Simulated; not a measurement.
Theory: DFT PBE, scalar-relativistic, plane waves, PAW. Cutoff 420 eV, Γ-centred meshes of about 0.25 Å⁻¹ or finer for metals and 0.3 Å⁻¹ for insulators (2π included), Gaussian smearing. No spin polarisation.

#1 is a structure of LaB6 on record, a cell as deposited in COD. #2 is the lowest cell that a search over 40 trial structures found, relaxed at this level.

#1.

Space group Pm-3m (No. 221). a = 4.157 Å, b = 4.157 Å, c = 4.157 Å, α = 90.00°, β = 90.00°, γ = 90.00°
```
atom  site  symmetry       x       y       z
  La    1a      m-3m  0.0000  0.0000  0.0000
   B    6f      4m.m  0.1975  0.5000  0.5000
```

#2.

Space group Pm-3m (No. 221). a = 4.155 Å, b = 4.155 Å, c = 4.155 Å, α = 90.00°, β = 90.00°, γ = 90.00°
| atom | site | symmetry | x | y | z |
| --- | --- | --- | --- | --- | --- |
| La | 1b | m-3m | 0.5000 | 0.5000 | 0.5000 |
| B | 6e | 4m.m | 0.6998 | 0.0000 | 0.0000 |

Question: Did the search find #1's structure, and how do the energies compare once #1 is relaxed?

Answer: #1 relaxes into the same structure; its volume changes by −0.2 % to 10.25 Å³/atom. The two are level, and the search found it.

Some types were kept out of the candidates beforehand, so the set may lack a known form.

Of two of the runs behind this (PBE cell relaxation; inputs of 7 atoms), the shorter needed 6.8 s of wall time and the longer 8 s, on one thread of Intel Xeon 6975P-C (Granite Rapids). Launch command: `dft run input.yaml --threads 1 --pin off --max-ram 2560MiB --backend cpu --events-out ev --progress --plain --runs-dir out`. The hosts were shared with other jobs. The program was a development build.
